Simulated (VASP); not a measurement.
Write the native input for VASP 6.6.1 that does the following.

| Quantity | Value |
| --- | --- |
| Task | relaxation of cell and atoms |
| Functional | LDA |
| Potentials or basis | VASP PAW LDA potentials, release 64 (Se, Ga_d) |
| Cutoff | 600 eV |
| k mesh | 9 × 9 × 1 |
| Occupations | gaussian, width 0.03 eV |
| Spin | no spin polarisation |
| Further INCAR settings | ALGO = Normal; EDIFF = 1e-07; IBRION = 2; EDIFFG = -0.005; NSW = 90; ISIF = 3 |

The structure of GaSe lies in POSCAR:

```
GaSe                                    
1.0
    3.7064288769      0.0000000001      0.0000000000
   -1.8532144433      3.2098615670      0.0000000000
    0.0000000000      0.0000000000     22.7448711600
  Se              Ga            
     2     2
Direct
     0.3333333300000021    0.6666666699999979    0.3958346724513288
     0.3333333300000021    0.6666666699999979    0.6041881931499347
     0.6666666699999979    0.3333333300000021    0.4471384723977505
     0.6666666699999979    0.3333333300000021    0.5528837320009922
```

One way to write it, as run:

INCAR

```
PREC = Accurate
ENCUT = 600
EDIFF = 1E-7
ISMEAR = 0
SIGMA = 0.03
LREAL = False
LASPH = True
NELM = 80
ALGO = Normal
ISIF = 3
LWAVE = False
LCHARG = False
GGA = CA
IBRION = 2
NSW = 90
EDIFFG = -0.005
LATTICE_CONSTRAINTS = .TRUE. .TRUE. .FALSE.
```

KPOINTS

```
Automatic mesh
0
Gamma
  9 9 1
```

Potentials or basis: VASP PAW LDA potentials, release 64 (Se, Ga_d).

Command:

```sh
$ cat potpaw_LDA.64/Se/POTCAR potpaw_LDA.64/Ga_d/POTCAR > POTCAR
$ mpirun -np 1 vasp_std > vasp.out
```

It gave:

```yaml
Band_gap_on_the_k_mesh: 2.17 eV, indirect (least direct gap 2.29 eV)
```

Caveat: the relaxation stopped at its first step, so nothing moved.

It took 77 s on 1 thread of AMD EPYC 9R45 96-Core Processor (Zen 5), with other jobs on the host, peak memory 0.33 GiB.
